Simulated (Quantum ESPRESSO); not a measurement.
## AlIr in Quantum ESPRESSO: the effect of target pressure

AlIr:

```
Ir Al
1.0
     2.99455    0.00000    0.00000
     0.00000    2.99455    0.00000
     0.00000    0.00000    2.99455
Ir Al
1 1
Cartesian
  1.4973 1.4973 1.4973
  0.0000 0.0000 0.0000
```

The cell comes from a database or a generator and needn't be the stable form of this composition.

Alike in all runs:

* Program: Quantum ESPRESSO 7.5
* Task: phonons
* Functional: LDA
* Potentials or basis: PseudoDojo 0.4.1 SR LDA standard
* Cutoff: 762 eV
* Density cutoff: 3048 eV
* k mesh: 9 × 9 × 9
* Occupations: cold, width 0.2 eV
* Spin: no spin polarisation

Each run relaxes the cell or the atoms first.

Question: One run gave: relaxed volume 13.02 Å³/atom; highest phonon frequency 297 cm⁻¹. Which target pressure did it use?
A. 8 GPa
B. 15 GPa
C. -3 GPa
D. 0 GPa
E. 3 GPa

Answer: D.

```csv
target pressure,relaxed volume (Å³/atom),highest phonon frequency (cm⁻¹)
-3 GPa,13.17,289
0 GPa,13.02,297
3 GPa,12.87,305
8 GPa,12.65,317
15 GPa,12.37,333
```

Caveats: the mesh is thin for the phonons of a metal; the cell is more than 3 GPa from zero pressure, which shifts response properties (some runs).

Time and hardware: 5 timed runs behind this (LDA phonon) needed 3.2 to 3.4 min of wall time each (median 3.3 min), on one thread of Arm Neoverse V1. The hosts were shared, so the times are rough.
